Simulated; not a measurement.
# YbMn2Sb2 (P-3m1): equation of state

An exercise on one series of results from a longer session: the logs are not shown, and one member is left open.

Program: an electronic-structure code. Level of theory: DFT r²SCAN, scalar-relativistic, plane waves, PAW. These are calculated values, not measurements.

2 further runs of the same task are left out: 1 that didn't finish, 1 set aside as unsound or not needed. Runs told in other sessions of the task aren't counted.

### The structure to begin with

Symmetry: P-3m1, No. 164, trigonal system. Conventional cell: a = 4.501 Å, b = 4.501 Å, c = 7.297 Å, α = 90.00°, β = 90.00°, γ = 120.00°. Yb (site symmetry -3m) has 6 Sb at 3.17 Å in its first shell of neighbours. Mn (site symmetry 3m) has 4 Sb at 2.72 to 2.76 Å in its first shell of neighbours. Sb (site symmetry 3m) has 4 Mn at 2.72 to 2.76 Å and 3 Yb at 3.17 Å in its first shell of neighbours.

Structure file:

```
Yb Mn Sb
1.0
     4.50112    0.00000    0.00000
    -2.25056    3.89808    0.00000
     0.00000    0.00000    7.29713
Yb Mn Sb
1 2 2
Cartesian
  0.0000 0.0000 0.0000
  0.0000 2.5987 4.5389
  2.2506 1.2994 2.7582
  0.0000 2.5987 1.8176
  2.2506 1.2994 5.4796
```

An earlier run at r²SCAN left this cell at 25.607 Å³/atom and -0.02 GPa (8×8×4 mesh). The large moments point both ways and cancel.

Volume factors to run: 0.980, 1.020, 0.960, 1.040, 1.070.

Set-up of the first run:

Input file input.yaml:

```yaml
crystal:
  lattice:
    - [4.4709059459, 0.0, 0.0]
    - [-2.2354529729, 3.8719181271, 0.0]
    - [0.0, 0.0, 7.2481558075]
  atoms:
    - { symbol: Yb, position: [0.0, 0.0, -8.0e-10] }
    - { symbol: Mn, position: [0.3333333333, 0.6666666667, 0.622015362], spin: 4.63 }
    - { symbol: Mn, position: [0.6666666667, 0.3333333333, 0.3779846392], spin: -4.63 }
    - { symbol: Sb, position: [0.3333333333, 0.6666666667, 0.2490780889] }
    - { symbol: Sb, position: [0.6666666667, 0.3333333333, 0.7509219106] }
basis:
  ecutwfc: 500
  ecutrho_ratio: 4
kpoints:
  mp_grid: { grid: [8, 8, 4] }
hamiltonian:
  xc: r2scan
scf:
  occupations: { method: gaussian, width: 0.05 }
output:
  forces: true
  stress: true
  eigenvalues: true
  populations: true
magnetization:
  spin_polarized: true
relax:
  f_tol: 0.01
  max_steps: 40
  cell: { stress_tol: 0.1, fix: [volume] }
```

On the command line:

```sh
> dft run input.yaml --threads 4 --pin off --max-ram 7168MiB --backend cpu --events-out ev --progress --plain --runs-dir out
```

Among the steps run: Volume × 0.980; Scaling the volume by 1.020; Volume × 0.960; Scaling the volume by 1.040; Volume × 1.070.

One table of the session follows, with a row left open; its other results are not shown here.

It belongs to the step «Energy and pressure against volume». 

| volume (Å³/atom) | energy (meV/atom) | pressure (GPa) | moment of atom 2 (μB) |
| --- | --- | --- | --- |
| 24.582 | 6.52 | 2.13 | 4.14 |
| 25.095 | 1.55 | 1.00 | 4.18 |
| 25.607 | 0.00 | -0.02 | 4.21 |
| 26.119 | ? | ? | ? |
| 26.631 | 5.88 | -1.77 | 4.26 |
| 27.399 | 17.06 | -2.87 | 4.29 |

**Question.** Estimate the row for volume (Å³/atom) = 26.119.

Worked estimate for «energy (meV/atom)». A straight line through the neighbours (25.607, 0.00) and (26.631, 5.88) gives 0.00 + (5.88 − 0.00) × (26.119 − 25.607) / (26.631 − 25.607) = 2.94; a parabola fitted to 4 rows on both sides gives 1.59.

The run gave: energy (meV/atom): 1.54; pressure (GPa): -0.94; moment of atom 2 (μB): 4.23. In «energy (meV/atom)» the line misses by +1.40 and the parabola by +0.05.

Caveats from the session: Warnings in the runs' records: stability check not made.

Cost: 6 of the runs behind this (inputs of 5 atoms) took 1.7 to 2 min of wall time each (median 1.8 min), on 4 threads of Intel Xeon Platinum 8488C (Sapphire Rapids). The hosts were shared, and the program was a development build.
